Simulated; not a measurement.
Runs of the program on CuO (Tenorite). It takes space group C2/c (No. 15, monoclinic). The conventional cell has a = 4.684 Å, b = 3.423 Å, c = 5.129 Å, α = 90.00°, β = 99.54°, γ = 90.00°. Around Cu (site symmetry -1) lie 4 O at 1.95 to 1.96 Å. O (site symmetry 2) is surrounded by 4 Cu at 1.95 to 1.96 Å.

```tsv
level	U	cutoff (eV)	hubbard projectors	double counting	gap on the mesh (eV)	pressure (GPa)	relaxed volume (Å³/atom)
r2SCAN+U	Cu d U = 4 eV	500	ortho-atomic (the default)	fll (the default)	none	0.0	10.85
r2SCAN+U	Cu d U = 3 eV	500	ortho-atomic (the default)	fll (the default)	none	0.0	10.82
LDA	-	420	-	-	none	0.0	10.27
r2SCAN	-	500	-	-	none	0.0	10.73
BLYP	-	420	-	-	none	0.0	11.65
r2SCAN+U	Cu d U = 6 eV	500	ortho-atomic (the default)	fll (the default)	none	0.0	10.93
r2SCAN+U	Cu d U = 1 eV	500	ortho-atomic (the default)	fll (the default)	none	0.0	10.76
RPBE	-	420	-	-	none	0.0	(b)
revPBE	-	420	-	-	none	0.0	(c)
r2SCAN+U	Cu d U = 5 eV	500	ortho-atomic (the default)	fll (the default)	none	0.0	(a)
PBEsol	-	420	-	-	none	0.0	10.67
```

Alike in all rows: task relaxation of cell and atoms; potentials or basis built-in PAW; no spin polarisation; cell relaxed; k mesh 10 × 10 × 5; smearing fermi-dirac 0.05 eV.

Estimate the missing entries.

(a) 10.88; (b) 11.61; (c) 11.50.

Caveats: the plane-wave basis is chosen anew once the cell has moved, so the energies of steps on either side of that aren't comparable; the run has no spin polarisation; the PAW data sets come from PBE, with cores solved anew for the run's functional, which leaves a small shift of forces and pressure; semilocal functionals often make such compounds metallic where correlation or magnetic order opens a gap, which also shifts bond lengths (some runs); U without spin polarisation on a metal has little footing (some runs).

A gap of «none» marks a metal or a gap under the smearing width.

Wall times with 4 atoms in the input: LDA cell relaxation, 92 s; RPBE cell relaxation, 1.8 min; revPBE cell relaxation, 1.8 min; BLYP cell relaxation, 1.9 min; PBEsol cell relaxation, 1.9 min; r2SCAN cell relaxation, 2.9 min; r2SCAN+U cell relaxation (5 runs), 3.5 to 4.9 min each. They ran on 2 threads of Arm Neoverse V2. Launch command: `dft run input.yaml --threads 2 --pin off --max-ram 5632MiB --backend cpu --events-out ev --progress --plain --runs-dir out`. The times give a sense of scale, and aren't a controlled comparison. The hosts were shared, so the times are rough. The program was a development build.
